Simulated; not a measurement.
# BaMg2Sb2 under pressure: fit and missing row

BaMg2Sb2, P-3m1, a = 4.708 Å, c = 7.964 Å. The structure is a COD entry; whether it is the stable form wasn't checked. The program: LDA, PAW, 420 eV, Γ-centred 6×6×4 mesh on 5 atoms, Gaussian smearing 0.02 eV; no spin polarisation. Cell and atoms are relaxed at each pressure, and no other structure is tried, so the rows at high pressure may lie past a change of phase.

```
V (Å³/atom) P (GPa)
          ?    60.02
     21.685    30.03
     24.516    15.01
     26.598     7.97
     28.739     3.00
     30.572    -0.01
     33.257    -3.00
```

Task: Take V0 = 30.572 Å³/atom, count pressures from its P0 = -0.01 GPa, fit the third-order Birch–Murnaghan form to the other rows, and predict the missing volume.

Result: With the Eulerian strain f = ½[(V0/V)^(2/3) − 1] and y = (P − P0)/[3f(1 + 2f)^(5/2)], the form is the line y = B0 + 1.5 B0 (B0′ − 4) f. Rows (f, y): 0.12866, 43.9; 0.07928, 43.7; 0.04864, 43.4; 0.02104, 43.0; -0.02729, 42.0. Means f = 0.05007, y = 43.200; Σ(Δf)² = 0.01386, ΣΔfΔy = 0.1680; the slope is their ratio. y = 42.59 + 12.12 f GPa, so B0 = 42.6 GPa and B0′ = 4 + 2 × (12.12)/(3 × 42.59) = 4.19. P = 60.02 GPa is met at f = 0.19523 (y = 44.96), so V = V0 (1 + 2f)^(−3/2) = 18.646 Å³/atom. The run gave 17.879 Å³/atom, so the fit is 0.767 Å³/atom too high, 5 % of the span of the series, against an rms of 0.016 Å³/atom on the fitted rows. The row lies outside the fitted range. A fourth-order term fitted to the same rows gives P = 68.30 GPa at this row's volume (the line 71.26, the run 60.02), which recovers part of the miss. The records add, with no proof that it causes the miss: the gap is closed there and open in the run one row up.

Where the gap has closed, the smearing of 0.02 eV or less is narrow for a metal on this mesh. The mesh isn't the same in all rows (6×6×4, 12×12×6).

Cost: 12 of the runs behind this (inputs of 5 atoms) needed 20 s to 4.3 min of wall time each (median 27 s), on one thread of Arm Neoverse V2 or Intel Xeon Platinum 8488C (Sapphire Rapids). For example: LDA cell relaxation, 43 s. Launch command: `dft run input.yaml --threads 1 --pin off --max-ram 2560MiB --backend cpu --events-out ev --progress --plain --runs-dir out`. The hosts were shared, and the program was a development build.
